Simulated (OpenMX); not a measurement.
Runs of OpenMX 3.8.5 on Sn2Ir. Symmetry: Fm-3m, No. 225, cubic system. Conventional cell: a = 6.338 Å, b = 6.338 Å, c = 6.338 Å, α = 90.00°, β = 90.00°, γ = 90.00°. Around Ir (site symmetry m-3m) lie 8 Sn at 2.74 Å. Sn (site symmetry -43m) is surrounded by 4 Ir at 2.74 Å. 

| level | gap on the mesh (eV) | pressure (GPa) |
| --- | --- | --- |
| PBE+D4 | none | -1.9 |
| PBE+D3 | none | -1.0 |
| PBE | none | 2.4 |
| PBE+D3(BJ) | none | (a) |

Alike in all rows: task single point; potentials or basis OpenMX 2013 PBE set, Ir7.0-s3p2d2f1, Sn7.0-s3p2d2, grid cutoff 500 Ry; no spin polarisation; cell as given; k mesh 5 × 5 × 5; smearing fermi-dirac 0.05 eV.

Task: Fill in the values left out.

Result: (a) -1.6.

Caveats: the basis of atomic orbitals isn't converged, which shifts pressures, moduli and gaps; pairwise dispersion overbinds metals, which lowers pressure and volume (some runs).

A k mesh can miss the band edges, and the runs leave out spin-orbit coupling on Ir, Sn.

A gap of «none» marks a metal or a gap under the smearing width.

Wall times with 3 atoms in the input: PBE single point, 4.4 min; PBE+D3 single point, 4.4 min; PBE+D3(BJ) single point, 4.5 min; PBE+D4 single point, 4.6 min. They ran on one thread of AMD EPYC 7R43 (Zen 3). This isn't a like-for-like benchmark. The hosts were shared, so the times are rough.
